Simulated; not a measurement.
Band table of TaNi3

```yaml
crystal:
  lattice:
    - [-1.81350, 1.81350, 3.72750]
    - [1.81350, -1.81350, 3.72750]
    - [1.81350, 1.81350, -3.72750]
  atoms:
    - { symbol: Ta, position: [0.00000, 0.00000, 0.00000] }
    - { symbol: Ni, position: [0.75000, 0.25000, 0.50000] }
    - { symbol: Ni, position: [0.25000, 0.75000, 0.50000] }
    - { symbol: Ni, position: [0.50000, 0.50000, 0.00000] }
```

Atom numbers follow the list: Ta1, Ni2, Ni3, Ni4.

The cell is COD entry 1522612, as deposited and not checked against the literature; nothing was relaxed.

Spin–orbit coupling is left out, though it moves levels of the heavy atoms by tenths of an eV or more.

Computed with DFT, PBE, all-electron LAPW, scalar-relativistic.

Settings: a Γ-centred 13×13×13 k mesh, Fermi–Dirac smearing of 0.05 eV, basis error target 0.5 meV/atom, spin-polarised from start moments Ni2 1.5, Ni3 1.5, Ni4 1.5 μB (the moments died away, and the run ended non-magnetic).

Path points, in fractions of the reciprocal vectors: Γ (0.000, 0.000, 0.000), X (0.000, 0.000, 0.500), P (0.250, 0.250, 0.250), N (0.000, 0.500, 0.000), M (0.500, 0.500, -0.500), S (0.309, 0.691, -0.309), S0 (-0.309, 0.309, 0.309). Levels in eV from the Fermi level; bands 32 to 57, counted from the lowest band of the run. The gap is zero.

```
# k(1/Å) point b32 b33 b34 b35 b36 b37 b38 b39 b40 b41 b42 b43 b44 b45 b46 b47 b48 b49 b50 b51 b52 b53 b54 b55 b56 b57
0.000 Γ -9.17 -4.89 -4.33 -4.10 -3.39 -2.77 -2.77 -2.65 -2.65 -2.21 -1.92 -1.92 -1.46 -1.22 -0.90 -0.31 1.12 1.14 1.31 1.31 2.05 3.73 7.65 7.65 8.42 9.95
0.087 - -9.13 -4.87 -4.30 -4.09 -3.38 -2.81 -2.75 -2.67 -2.63 -2.20 -1.93 -1.92 -1.45 -1.22 -0.91 -0.32 1.01 1.09 1.15 1.31 2.38 3.60 7.64 7.66 8.43 9.35
0.175 - -9.02 -4.80 -4.23 -4.05 -3.34 -2.93 -2.74 -2.70 -2.60 -2.17 -1.96 -1.91 -1.44 -1.22 -0.94 -0.38 0.53 1.01 1.16 1.29 2.94 3.26 7.61 7.68 8.47 8.60
0.262 - -8.84 -4.69 -4.10 -3.98 -3.28 -3.11 -2.84 -2.62 -2.55 -2.13 -2.01 -1.88 -1.44 -1.22 -0.98 -0.44 0.06 0.88 1.18 1.26 2.80 3.54 7.52 7.71 7.88 8.53
0.350 - -8.59 -4.54 -3.93 -3.89 -3.34 -3.19 -2.99 -2.53 -2.47 -2.08 -2.06 -1.85 -1.47 -1.23 -1.03 -0.51 -0.39 0.72 1.18 1.23 2.33 4.12 7.24 7.34 7.76 8.60
0.437 - -8.27 -4.38 -3.79 -3.72 -3.60 -3.15 -3.08 -2.44 -2.38 -2.08 -2.02 -1.80 -1.53 -1.25 -1.09 -0.80 -0.56 0.55 1.11 1.18 1.96 4.56 6.79 7.03 7.81 8.70
0.525 - -7.90 -4.19 -3.86 -3.71 -3.48 -3.30 -2.95 -2.43 -2.26 -2.04 -1.98 -1.75 -1.62 -1.29 -1.16 -1.15 -0.59 0.37 0.94 1.14 1.79 4.65 6.62 6.76 7.86 8.80
0.612 - -7.49 -4.13 -4.03 -3.75 -3.34 -3.21 -2.81 -2.48 -2.13 -1.96 -1.95 -1.77 -1.65 -1.41 -1.37 -1.23 -0.61 0.20 0.75 1.10 1.77 4.32 6.12 7.19 7.85 8.63
0.700 - -7.03 -4.38 -4.04 -3.73 -3.26 -2.95 -2.67 -2.55 -1.99 -1.98 -1.96 -1.89 -1.59 -1.49 -1.45 -1.30 -0.62 0.06 0.64 1.05 1.81 3.82 5.57 7.40 7.83 8.29
0.787 - -6.55 -4.62 -4.24 -3.58 -3.17 -2.70 -2.66 -2.52 -2.14 -2.00 -1.99 -1.81 -1.64 -1.51 -1.36 -1.29 -0.63 -0.05 0.63 1.01 1.88 3.29 5.00 6.65 8.33 8.56
0.875 - -6.05 -4.81 -4.45 -3.44 -3.09 -2.73 -2.51 -2.50 -2.19 -2.10 -2.05 -1.78 -1.62 -1.44 -1.40 -1.07 -0.65 -0.10 0.68 0.97 1.93 2.77 4.43 5.97 8.44 9.20
0.962 - -5.59 -4.98 -4.61 -3.39 -2.98 -2.79 -2.60 -2.35 -2.19 -2.13 -2.11 -1.91 -1.52 -1.37 -1.36 -0.82 -0.67 -0.09 0.77 0.94 1.96 2.29 3.90 5.43 8.55 9.27
1.050 - -5.24 -5.10 -4.63 -3.46 -2.84 -2.84 -2.70 -2.26 -2.25 -2.24 -2.02 -2.00 -1.53 -1.32 -1.24 -0.68 -0.57 0.00 0.87 0.92 1.87 1.93 3.44 5.06 8.65 9.32
1.137 - -5.17 -5.14 -4.40 -3.64 -2.88 -2.76 -2.69 -2.36 -2.29 -2.20 -2.06 -1.96 -1.55 -1.28 -1.17 -0.70 -0.37 0.12 0.90 0.96 1.56 1.89 3.11 4.85 8.73 9.35
1.225 X -5.19 -5.14 -4.20 -3.79 -2.89 -2.77 -2.59 -2.45 -2.30 -2.18 -2.08 -1.94 -1.56 -1.27 -1.15 -0.70 -0.28 0.17 0.90 0.99 1.44 1.86 2.99 4.79 8.76 9.36
1.255 - -5.19 -5.14 -4.20 -3.80 -2.88 -2.77 -2.59 -2.45 -2.30 -2.18 -2.08 -1.94 -1.56 -1.28 -1.14 -0.71 -0.30 0.18 0.90 0.99 1.44 1.89 2.99 4.79 8.75 9.37
1.285 - -5.18 -5.14 -4.20 -3.84 -2.84 -2.76 -2.58 -2.44 -2.30 -2.18 -2.08 -1.93 -1.57 -1.30 -1.12 -0.74 -0.36 0.20 0.90 0.99 1.43 1.95 2.99 4.78 8.72 9.37
1.315 - -5.17 -5.14 -4.21 -3.89 -2.78 -2.74 -2.58 -2.44 -2.31 -2.18 -2.08 -1.93 -1.58 -1.32 -1.10 -0.78 -0.44 0.24 0.91 0.98 1.42 2.06 2.99 4.77 8.68 9.38
1.345 - -5.15 -5.14 -4.21 -3.95 -2.71 -2.71 -2.57 -2.43 -2.31 -2.17 -2.09 -1.92 -1.59 -1.35 -1.07 -0.83 -0.55 0.28 0.91 0.98 1.41 2.19 2.99 4.75 8.63 9.39
1.375 - -5.13 -5.13 -4.22 -4.03 -2.67 -2.63 -2.56 -2.42 -2.32 -2.17 -2.10 -1.90 -1.61 -1.38 -1.05 -0.88 -0.67 0.33 0.92 0.97 1.39 2.35 2.99 4.73 8.55 9.41
1.406 - -5.13 -5.10 -4.23 -4.10 -2.62 -2.57 -2.53 -2.40 -2.33 -2.16 -2.11 -1.89 -1.63 -1.41 -1.02 -0.95 -0.80 0.38 0.94 0.97 1.36 2.52 2.98 4.70 8.47 9.43
1.436 - -5.13 -5.07 -4.23 -4.18 -2.57 -2.55 -2.45 -2.38 -2.34 -2.15 -2.12 -1.87 -1.65 -1.44 -1.02 -1.00 -0.94 0.44 0.95 0.96 1.34 2.70 2.98 4.66 8.37 9.45
1.466 - -5.13 -5.03 -4.26 -4.24 -2.54 -2.52 -2.36 -2.36 -2.35 -2.14 -2.13 -1.84 -1.68 -1.46 -1.10 -1.07 -0.98 0.50 0.94 0.96 1.31 2.89 2.98 4.62 8.27 9.48
1.496 - -5.12 -4.99 -4.34 -4.25 -2.52 -2.46 -2.37 -2.34 -2.27 -2.14 -2.14 -1.82 -1.71 -1.49 -1.20 -1.18 -0.97 0.56 0.93 0.98 1.27 2.98 3.07 4.56 8.17 9.51
1.526 - -5.12 -4.94 -4.42 -4.25 -2.51 -2.42 -2.38 -2.31 -2.18 -2.14 -2.13 -1.78 -1.74 -1.51 -1.33 -1.26 -0.95 0.61 0.91 1.00 1.24 2.98 3.25 4.50 8.08 9.55
1.556 - -5.12 -4.89 -4.50 -4.26 -2.49 -2.40 -2.38 -2.27 -2.14 -2.12 -2.10 -1.78 -1.74 -1.52 -1.45 -1.34 -0.94 0.67 0.89 1.02 1.20 2.98 3.41 4.42 7.99 9.59
1.586 - -5.12 -4.83 -4.57 -4.26 -2.48 -2.41 -2.36 -2.24 -2.12 -2.12 -2.03 -1.81 -1.69 -1.56 -1.54 -1.42 -0.93 0.72 0.87 1.05 1.17 2.98 3.56 4.35 7.93 9.64
1.616 - -5.12 -4.77 -4.64 -4.26 -2.46 -2.43 -2.34 -2.23 -2.12 -2.08 -1.96 -1.86 -1.64 -1.63 -1.54 -1.49 -0.93 0.76 0.84 1.07 1.13 2.98 3.67 4.28 7.89 9.68
1.646 P -5.11 -4.71 -4.71 -4.27 -2.44 -2.44 -2.34 -2.23 -2.12 -2.06 -1.91 -1.91 -1.67 -1.57 -1.57 -1.54 -0.93 0.80 0.80 1.10 1.10 2.98 3.71 4.25 7.88 9.74
1.708 - -5.12 -4.73 -4.69 -4.25 -2.47 -2.46 -2.33 -2.22 -2.11 -2.10 -1.91 -1.90 -1.68 -1.57 -1.57 -1.53 -0.92 0.77 0.81 1.11 1.12 3.01 3.73 4.28 7.89 9.59
1.770 - -5.14 -4.80 -4.62 -4.20 -2.52 -2.51 -2.32 -2.22 -2.17 -2.10 -1.93 -1.91 -1.71 -1.59 -1.55 -1.50 -0.90 0.66 0.84 1.14 1.18 3.09 3.77 4.36 7.93 9.32
1.832 - -5.17 -4.88 -4.53 -4.14 -2.60 -2.57 -2.35 -2.23 -2.21 -2.07 -1.95 -1.95 -1.76 -1.60 -1.52 -1.47 -0.87 0.51 0.85 1.20 1.27 3.16 3.84 4.50 7.99 9.04
1.894 - -5.19 -4.99 -4.41 -4.06 -2.70 -2.64 -2.43 -2.27 -2.20 -2.05 -2.01 -1.99 -1.80 -1.60 -1.49 -1.45 -0.82 0.35 0.84 1.29 1.40 3.19 3.92 4.72 8.06 8.78
1.956 - -5.20 -5.11 -4.28 -3.99 -2.82 -2.71 -2.52 -2.33 -2.16 -2.07 -2.06 -2.01 -1.83 -1.59 -1.46 -1.43 -0.77 0.19 0.81 1.39 1.53 3.18 4.00 5.01 8.13 8.56
2.018 - -5.23 -5.21 -4.14 -3.91 -2.94 -2.79 -2.61 -2.42 -2.14 -2.13 -2.09 -2.03 -1.82 -1.57 -1.46 -1.38 -0.71 0.04 0.76 1.51 1.65 3.14 4.07 5.34 8.21 8.41
2.079 - -5.36 -5.21 -3.98 -3.83 -3.06 -2.86 -2.68 -2.52 -2.21 -2.12 -2.09 -2.08 -1.77 -1.54 -1.47 -1.33 -0.66 -0.10 0.71 1.64 1.77 3.09 4.11 5.71 8.29 8.33
2.141 - -5.49 -5.21 -3.82 -3.75 -3.17 -2.93 -2.75 -2.63 -2.28 -2.17 -2.14 -2.04 -1.71 -1.51 -1.48 -1.26 -0.61 -0.23 0.64 1.76 1.85 3.03 4.10 6.09 8.34 8.36
2.203 - -5.61 -5.21 -3.69 -3.66 -3.26 -2.99 -2.80 -2.72 -2.35 -2.25 -2.17 -1.99 -1.63 -1.50 -1.48 -1.20 -0.57 -0.35 0.57 1.89 1.91 2.97 4.04 6.48 8.44 8.45
2.265 - -5.71 -5.20 -3.66 -3.49 -3.30 -3.04 -2.84 -2.81 -2.42 -2.35 -2.18 -1.95 -1.56 -1.52 -1.45 -1.13 -0.53 -0.46 0.50 1.94 2.02 2.93 3.93 6.86 8.52 8.65
2.327 - -5.80 -5.19 -3.66 -3.33 -3.30 -3.08 -2.88 -2.86 -2.49 -2.45 -2.20 -1.91 -1.53 -1.49 -1.42 -1.06 -0.56 -0.50 0.43 1.95 2.14 2.90 3.81 7.20 8.62 8.90
2.389 - -5.86 -5.18 -3.68 -3.27 -3.18 -3.11 -2.93 -2.88 -2.56 -2.56 -2.21 -1.88 -1.54 -1.44 -1.39 -1.00 -0.65 -0.48 0.38 1.95 2.26 2.89 3.68 7.46 8.73 9.16
2.451 - -5.90 -5.18 -3.70 -3.23 -3.13 -3.04 -2.96 -2.90 -2.67 -2.60 -2.22 -1.86 -1.54 -1.41 -1.36 -0.94 -0.72 -0.46 0.34 1.94 2.34 2.88 3.58 7.61 8.84 9.39
2.513 N -5.92 -5.18 -3.71 -3.22 -3.14 -2.97 -2.97 -2.90 -2.73 -2.61 -2.22 -1.85 -1.54 -1.41 -1.35 -0.91 -0.75 -0.46 0.32 1.94 2.37 2.87 3.54 7.67 8.88 9.48
2.581 - -6.08 -5.04 -3.73 -3.28 -3.14 -3.02 -2.89 -2.86 -2.82 -2.52 -2.24 -1.83 -1.56 -1.40 -1.36 -0.91 -0.76 -0.44 0.36 1.93 2.36 2.87 3.61 7.65 8.89 9.50
2.650 - -6.40 -4.78 -3.79 -3.38 -3.16 -3.08 -2.97 -2.77 -2.72 -2.40 -2.29 -1.77 -1.59 -1.38 -1.37 -0.90 -0.76 -0.37 0.45 1.89 2.34 2.87 3.78 7.59 8.90 9.58
2.719 - -6.75 -4.52 -3.88 -3.44 -3.20 -3.19 -3.06 -2.69 -2.52 -2.35 -2.29 -1.69 -1.64 -1.39 -1.34 -0.91 -0.76 -0.26 0.60 1.83 2.29 2.94 4.02 7.51 8.93 9.71
2.788 - -7.12 -4.31 -3.99 -3.47 -3.32 -3.25 -3.11 -2.60 -2.43 -2.28 -2.21 -1.69 -1.62 -1.41 -1.31 -0.92 -0.74 -0.11 0.79 1.75 2.25 3.06 4.28 7.42 8.96 9.86
2.857 - -7.47 -4.17 -4.11 -3.46 -3.45 -3.30 -3.13 -2.51 -2.47 -2.16 -2.06 -1.75 -1.55 -1.41 -1.27 -0.93 -0.72 0.06 1.01 1.66 2.20 3.21 4.56 7.35 8.99 9.98
2.925 - -7.80 -4.26 -4.08 -3.58 -3.43 -3.33 -3.14 -2.50 -2.43 -2.14 -1.87 -1.81 -1.47 -1.37 -1.25 -0.92 -0.68 0.25 1.21 1.57 2.19 3.36 4.86 7.32 9.00 9.99
2.994 - -8.10 -4.39 -4.07 -3.70 -3.40 -3.34 -3.13 -2.51 -2.36 -2.14 -1.87 -1.79 -1.39 -1.26 -1.22 -0.88 -0.63 0.43 1.37 1.48 2.25 3.45 5.20 7.37 8.98 9.85
3.063 - -8.37 -4.51 -4.10 -3.80 -3.35 -3.32 -3.11 -2.51 -2.31 -2.16 -1.92 -1.79 -1.36 -1.23 -1.08 -0.73 -0.57 0.61 1.40 1.45 2.41 3.46 5.57 7.49 8.89 9.63
3.132 - -8.61 -4.62 -4.15 -3.89 -3.35 -3.25 -3.07 -2.51 -2.31 -2.17 -1.95 -1.81 -1.35 -1.23 -1.00 -0.50 -0.43 0.76 1.33 1.45 2.66 3.36 6.00 7.70 8.72 9.39
3.201 - -8.80 -4.71 -4.21 -3.97 -3.36 -3.16 -3.02 -2.51 -2.36 -2.18 -1.96 -1.85 -1.37 -1.23 -0.96 -0.44 -0.07 0.89 1.27 1.42 2.95 3.16 6.46 7.96 8.47 9.18
3.269 - -8.96 -4.79 -4.26 -4.03 -3.37 -3.05 -2.96 -2.52 -2.43 -2.18 -1.95 -1.88 -1.40 -1.22 -0.94 -0.39 0.33 0.99 1.22 1.38 2.89 3.24 6.91 8.19 8.24 9.06
3.338 - -9.07 -4.84 -4.29 -4.07 -3.38 -2.93 -2.89 -2.55 -2.51 -2.19 -1.94 -1.90 -1.43 -1.22 -0.92 -0.34 0.73 1.06 1.18 1.34 2.57 3.49 7.29 7.92 8.41 9.19
3.407 - -9.14 -4.88 -4.32 -4.10 -3.39 -2.83 -2.82 -2.61 -2.60 -2.20 -1.93 -1.92 -1.45 -1.22 -0.91 -0.32 1.08 1.10 1.18 1.32 2.24 3.67 7.56 7.72 8.43 9.58
3.476 Γ -9.17 -4.89 -4.33 -4.10 -3.39 -2.77 -2.77 -2.65 -2.65 -2.21 -1.92 -1.92 -1.46 -1.22 -0.90 -0.31 1.12 1.14 1.31 1.31 2.05 3.73 7.65 7.65 8.42 9.95
3.536 - -9.15 -4.89 -4.34 -4.10 -3.40 -2.90 -2.90 -2.51 -2.51 -2.21 -1.91 -1.91 -1.45 -1.22 -0.90 -0.31 1.09 1.12 1.30 1.30 2.07 3.73 7.60 7.60 8.44 9.86
3.596 - -9.10 -4.89 -4.39 -4.08 -3.44 -3.06 -3.06 -2.34 -2.34 -2.23 -1.88 -1.88 -1.40 -1.23 -0.90 -0.31 0.95 1.14 1.28 1.28 2.10 3.72 7.47 7.47 8.49 9.70
3.656 - -9.01 -4.90 -4.47 -4.05 -3.51 -3.22 -3.22 -2.26 -2.17 -2.17 -1.81 -1.81 -1.34 -1.24 -0.89 -0.31 0.74 1.17 1.25 1.25 2.15 3.71 7.26 7.26 8.57 9.57
3.717 - -8.89 -4.91 -4.57 -4.02 -3.58 -3.37 -3.37 -2.30 -2.05 -2.05 -1.69 -1.69 -1.26 -1.26 -0.88 -0.31 0.47 1.21 1.22 1.22 2.20 3.69 6.97 6.97 8.70 9.51
3.777 - -8.74 -4.93 -4.68 -3.97 -3.67 -3.50 -3.50 -2.35 -1.96 -1.96 -1.53 -1.53 -1.29 -1.18 -0.87 -0.31 0.16 1.19 1.19 1.26 2.25 3.68 6.62 6.62 8.85 9.52
3.837 - -8.56 -4.96 -4.79 -3.91 -3.76 -3.62 -3.62 -2.41 -1.89 -1.89 -1.35 -1.35 -1.33 -1.10 -0.85 -0.31 -0.16 1.18 1.18 1.31 2.30 3.66 6.22 6.22 9.05 9.59
3.897 - -8.36 -5.01 -4.90 -3.85 -3.85 -3.73 -3.73 -2.48 -1.82 -1.82 -1.40 -1.19 -1.19 -1.03 -0.84 -0.48 -0.31 1.19 1.19 1.38 2.35 3.64 5.80 5.80 9.27 9.71
3.957 - -8.12 -5.08 -5.00 -3.95 -3.82 -3.82 -3.77 -2.56 -1.75 -1.75 -1.49 -1.05 -1.05 -0.97 -0.82 -0.77 -0.31 1.25 1.25 1.44 2.39 3.62 5.36 5.36 9.54 9.86
4.018 - -7.87 -5.17 -5.10 -4.04 -3.90 -3.90 -3.69 -2.65 -1.68 -1.68 -1.59 -1.00 -0.95 -0.95 -0.92 -0.80 -0.31 1.37 1.37 1.50 2.43 3.60 4.91 4.91 9.83 10.03
4.078 - -7.60 -5.29 -5.17 -4.14 -3.96 -3.96 -3.61 -2.74 -1.71 -1.61 -1.61 -1.17 -0.90 -0.90 -0.89 -0.78 -0.31 1.55 1.55 1.56 2.45 3.58 4.47 4.47 10.14 10.18
4.138 - -7.32 -5.44 -5.24 -4.23 -4.01 -4.01 -3.52 -2.83 -1.82 -1.55 -1.55 -1.29 -0.88 -0.88 -0.86 -0.77 -0.31 1.61 1.78 1.78 2.48 3.57 4.03 4.03 10.32 10.47
4.198 - -7.05 -5.61 -5.29 -4.31 -4.05 -4.05 -3.43 -2.92 -1.91 -1.49 -1.49 -1.37 -0.89 -0.89 -0.84 -0.76 -0.31 1.64 2.06 2.06 2.49 3.56 3.61 3.61 10.42 10.79
4.258 - -6.82 -5.77 -5.31 -4.36 -4.07 -4.07 -3.36 -2.99 -1.96 -1.44 -1.44 -1.41 -0.91 -0.91 -0.83 -0.75 -0.31 1.66 2.38 2.38 2.50 3.21 3.21 3.56 10.49 11.06
4.319 M -6.72 -5.85 -5.32 -4.38 -4.07 -4.07 -3.33 -3.03 -1.97 -1.43 -1.43 -1.43 -0.91 -0.91 -0.83 -0.75 -0.31 1.67 2.51 2.61 2.61 2.95 2.95 3.55 10.51 11.17
4.366 - -6.71 -5.85 -5.32 -4.38 -4.07 -4.07 -3.32 -3.03 -1.98 -1.50 -1.43 -1.35 -0.93 -0.91 -0.81 -0.75 -0.32 1.64 2.42 2.56 2.69 2.95 2.95 3.62 10.53 11.18
4.413 - -6.68 -5.83 -5.30 -4.37 -4.06 -4.06 -3.31 -3.02 -1.99 -1.58 -1.43 -1.28 -0.95 -0.91 -0.78 -0.76 -0.36 1.55 2.30 2.43 2.80 2.93 2.94 3.77 10.59 11.21
4.460 - -6.63 -5.81 -5.27 -4.36 -4.04 -4.03 -3.30 -3.02 -2.02 -1.66 -1.43 -1.21 -0.98 -0.92 -0.76 -0.74 -0.43 1.38 2.21 2.27 2.88 2.91 2.93 3.99 10.66 11.26
4.507 - -6.55 -5.78 -5.23 -4.34 -4.02 -4.00 -3.27 -3.01 -2.06 -1.73 -1.44 -1.16 -1.02 -0.92 -0.76 -0.71 -0.51 1.16 2.09 2.16 2.88 2.91 2.94 4.23 10.70 11.32
4.555 - -6.46 -5.73 -5.18 -4.32 -3.99 -3.96 -3.24 -3.00 -2.09 -1.80 -1.44 -1.12 -1.05 -0.92 -0.76 -0.67 -0.62 0.89 1.91 2.13 2.85 2.89 2.97 4.50 10.67 11.36
4.602 - -6.35 -5.68 -5.13 -4.30 -3.95 -3.91 -3.21 -2.99 -2.14 -1.87 -1.45 -1.10 -1.09 -0.93 -0.75 -0.74 -0.64 0.60 1.74 2.11 2.82 2.86 2.98 4.78 10.58 11.37
4.649 - -6.22 -5.62 -5.07 -4.27 -3.90 -3.86 -3.17 -2.97 -2.18 -1.94 -1.46 -1.14 -1.10 -0.93 -0.87 -0.72 -0.62 0.29 1.56 2.10 2.79 2.83 2.98 5.07 10.45 11.33
4.696 - -6.07 -5.55 -5.02 -4.23 -3.85 -3.79 -3.13 -2.96 -2.22 -2.00 -1.48 -1.18 -1.13 -1.01 -0.94 -0.69 -0.61 -0.01 1.40 2.11 2.77 2.80 2.95 5.38 10.30 11.22
4.744 - -5.92 -5.48 -4.97 -4.19 -3.79 -3.72 -3.08 -2.94 -2.26 -2.06 -1.51 -1.23 -1.17 -1.14 -0.94 -0.67 -0.61 -0.29 1.24 2.12 2.75 2.76 2.91 5.70 10.14 11.04
4.791 - -5.75 -5.39 -4.95 -4.14 -3.73 -3.63 -3.03 -2.92 -2.29 -2.11 -1.56 -1.29 -1.25 -1.22 -0.95 -0.69 -0.61 -0.50 1.09 2.14 2.71 2.75 2.86 6.03 9.98 10.82
4.838 - -5.58 -5.30 -4.95 -4.08 -3.66 -3.55 -2.98 -2.90 -2.33 -2.16 -1.65 -1.34 -1.33 -1.28 -0.95 -0.86 -0.64 -0.54 0.95 2.16 2.67 2.77 2.79 6.36 9.84 10.55
4.885 - -5.41 -5.20 -4.98 -4.01 -3.59 -3.45 -2.92 -2.88 -2.35 -2.21 -1.78 -1.39 -1.37 -1.35 -1.04 -0.95 -0.67 -0.52 0.82 2.19 2.62 2.73 2.80 6.71 9.71 10.27
4.932 - -5.29 -5.10 -4.98 -3.93 -3.51 -3.35 -2.87 -2.86 -2.37 -2.27 -1.92 -1.45 -1.43 -1.40 -1.19 -0.96 -0.71 -0.50 0.71 2.22 2.57 2.67 2.84 7.06 9.59 9.96
4.980 S -5.32 -4.99 -4.89 -3.85 -3.43 -3.25 -2.84 -2.83 -2.39 -2.32 -2.07 -1.51 -1.50 -1.41 -1.30 -0.96 -0.76 -0.49 0.62 2.22 2.51 2.65 2.90 7.41 9.50 9.66
5.047 - -5.42 -5.03 -4.65 -3.79 -3.38 -3.18 -2.85 -2.78 -2.48 -2.29 -2.17 -1.57 -1.52 -1.43 -1.35 -0.94 -0.78 -0.48 0.57 2.19 2.48 2.66 2.97 7.66 9.13 9.77
5.114 - -5.55 -5.08 -4.38 -3.72 -3.31 -3.11 -2.86 -2.75 -2.60 -2.27 -2.23 -1.62 -1.55 -1.46 -1.38 -0.91 -0.79 -0.48 0.52 2.13 2.45 2.70 3.09 7.93 8.71 9.88
5.181 - -5.67 -5.12 -4.14 -3.62 -3.24 -3.06 -2.85 -2.74 -2.72 -2.36 -2.21 -1.68 -1.55 -1.49 -1.39 -0.87 -0.80 -0.47 0.46 2.06 2.42 2.76 3.21 8.21 8.34 9.88
5.248 - -5.78 -5.15 -3.96 -3.51 -3.17 -3.02 -2.84 -2.83 -2.76 -2.44 -2.20 -1.75 -1.51 -1.51 -1.39 -0.83 -0.83 -0.47 0.41 2.01 2.40 2.80 3.34 8.05 8.47 9.78
5.314 - -5.85 -5.17 -3.82 -3.40 -3.09 -3.00 -2.96 -2.82 -2.77 -2.52 -2.21 -1.80 -1.53 -1.46 -1.39 -0.86 -0.79 -0.46 0.36 1.97 2.38 2.84 3.44 7.83 8.68 9.63
5.381 - -5.90 -5.18 -3.74 -3.29 -3.07 -3.02 -2.97 -2.86 -2.75 -2.58 -2.21 -1.84 -1.54 -1.42 -1.37 -0.89 -0.76 -0.46 0.33 1.95 2.38 2.87 3.51 7.71 8.83 9.52
5.448 - -5.92 -5.18 -3.71 -3.22 -3.14 -2.97 -2.97 -2.90 -2.73 -2.61 -2.22 -1.85 -1.54 -1.41 -1.35 -0.91 -0.75 -0.46 0.32 1.94 2.37 2.87 3.54 7.67 8.88 9.48
5.515 - -5.90 -5.18 -3.74 -3.29 -3.07 -3.02 -2.97 -2.86 -2.75 -2.58 -2.21 -1.84 -1.54 -1.42 -1.37 -0.89 -0.76 -0.46 0.33 1.95 2.38 2.87 3.51 7.71 8.83 9.52
5.582 - -5.85 -5.17 -3.82 -3.40 -3.09 -3.00 -2.96 -2.82 -2.77 -2.52 -2.21 -1.80 -1.53 -1.46 -1.39 -0.86 -0.79 -0.46 0.36 1.97 2.38 2.84 3.44 7.83 8.68 9.63
5.649 - -5.78 -5.15 -3.96 -3.51 -3.17 -3.02 -2.84 -2.83 -2.76 -2.44 -2.20 -1.75 -1.51 -1.51 -1.39 -0.83 -0.83 -0.47 0.41 2.01 2.40 2.80 3.34 8.05 8.47 9.78
5.716 - -5.67 -5.12 -4.14 -3.62 -3.24 -3.06 -2.85 -2.74 -2.72 -2.36 -2.21 -1.68 -1.55 -1.49 -1.39 -0.87 -0.80 -0.47 0.46 2.06 2.42 2.76 3.21 8.21 8.34 9.88
5.783 - -5.55 -5.08 -4.38 -3.72 -3.31 -3.11 -2.86 -2.75 -2.60 -2.27 -2.23 -1.62 -1.55 -1.46 -1.38 -0.91 -0.79 -0.48 0.52 2.13 2.45 2.70 3.09 7.93 8.71 9.88
5.850 - -5.42 -5.03 -4.65 -3.79 -3.38 -3.18 -2.85 -2.78 -2.48 -2.29 -2.17 -1.57 -1.52 -1.43 -1.35 -0.94 -0.78 -0.48 0.57 2.19 2.48 2.66 2.97 7.66 9.13 9.77
5.917 S0 -5.32 -4.99 -4.89 -3.85 -3.43 -3.25 -2.84 -2.83 -2.39 -2.32 -2.07 -1.51 -1.50 -1.41 -1.30 -0.96 -0.76 -0.49 0.62 2.22 2.51 2.65 2.90 7.41 9.50 9.66
5.994 - -5.56 -4.80 -4.62 -3.74 -3.29 -3.07 -2.81 -2.76 -2.42 -2.42 -2.32 -1.61 -1.58 -1.44 -1.39 -0.95 -0.85 -0.46 0.53 2.13 2.42 2.74 3.02 8.00 9.16 9.38
6.070 - -5.90 -4.60 -4.34 -3.65 -3.15 -2.89 -2.78 -2.72 -2.54 -2.53 -2.44 -1.64 -1.63 -1.48 -1.43 -0.96 -0.94 -0.44 0.50 1.99 2.33 2.94 3.18 8.61 8.67 9.33
6.147 - -6.29 -4.39 -4.10 -3.61 -3.00 -2.83 -2.75 -2.72 -2.66 -2.61 -2.46 -1.64 -1.63 -1.53 -1.40 -1.07 -0.92 -0.40 0.55 1.83 2.23 3.21 3.36 8.21 9.22 9.34
6.223 - -6.70 -4.18 -3.95 -3.58 -3.03 -2.85 -2.80 -2.73 -2.66 -2.60 -2.38 -1.62 -1.60 -1.58 -1.33 -1.17 -0.89 -0.34 0.69 1.69 2.13 3.55 3.57 7.78 9.43 9.84
6.300 - -7.10 -3.98 -3.95 -3.50 -3.23 -2.95 -2.74 -2.72 -2.68 -2.59 -2.19 -1.69 -1.58 -1.52 -1.26 -1.25 -0.85 -0.24 0.90 1.58 2.03 3.78 3.94 7.41 9.60 10.46
6.376 - -7.49 -4.05 -3.78 -3.45 -3.41 -3.06 -2.82 -2.72 -2.59 -2.55 -1.98 -1.78 -1.53 -1.44 -1.30 -1.17 -0.79 -0.09 1.16 1.48 1.93 3.97 4.36 7.11 9.87 10.99
6.453 - -7.86 -4.19 -3.59 -3.57 -3.53 -3.05 -2.92 -2.72 -2.59 -2.42 -1.87 -1.82 -1.49 -1.36 -1.23 -1.11 -0.73 0.11 1.40 1.48 1.82 4.09 4.81 6.93 10.22 10.70
6.529 - -8.19 -4.34 -3.71 -3.70 -3.42 -3.01 -2.97 -2.73 -2.60 -2.30 -1.95 -1.78 -1.45 -1.30 -1.07 -1.01 -0.65 0.34 1.33 1.72 1.84 4.07 5.28 6.93 10.17 10.59
6.606 - -8.48 -4.49 -3.87 -3.83 -3.29 -3.08 -2.88 -2.74 -2.61 -2.19 -2.03 -1.80 -1.42 -1.26 -1.04 -0.68 -0.58 0.56 1.27 1.62 2.23 3.90 5.77 7.13 9.71 9.88
6.682 - -8.72 -4.62 -4.03 -3.93 -3.26 -3.04 -2.80 -2.75 -2.62 -2.09 -2.09 -1.84 -1.41 -1.23 -1.00 -0.50 -0.28 0.75 1.23 1.53 2.63 3.59 6.27 7.48 9.22 9.34
6.759 - -8.91 -4.74 -4.15 -4.00 -3.31 -2.94 -2.75 -2.74 -2.63 -2.14 -2.02 -1.88 -1.42 -1.22 -0.96 -0.42 0.15 0.91 1.19 1.44 3.03 3.20 6.76 7.93 8.62 9.09
6.835 - -9.05 -4.82 -4.25 -4.06 -3.35 -2.85 -2.76 -2.69 -2.64 -2.18 -1.96 -1.90 -1.44 -1.22 -0.93 -0.36 0.61 1.03 1.16 1.37 2.75 3.38 7.20 8.12 8.32 9.07
6.912 - -9.14 -4.87 -4.31 -4.09 -3.38 -2.79 -2.77 -2.66 -2.64 -2.20 -1.93 -1.92 -1.45 -1.22 -0.91 -0.32 1.05 1.10 1.15 1.33 2.31 3.63 7.53 7.77 8.42 9.48
6.988 Γ -9.17 -4.89 -4.33 -4.10 -3.39 -2.77 -2.77 -2.65 -2.65 -2.21 -1.92 -1.92 -1.46 -1.22 -0.90 -0.31 1.12 1.14 1.31 1.31 2.05 3.73 7.65 7.65 8.42 9.95
```

Timing: the run behind this (4 atoms in its input) needed 14 min of wall time on one thread of Arm Neoverse V2, with a peak memory of 3 GiB. The command was `dft run input.yaml --threads 1 --pin off --max-ram 6144MiB --backend cpu --events-out ev --progress --plain --runs-dir out`. The host was shared, so the time is rough. The program was a development build.
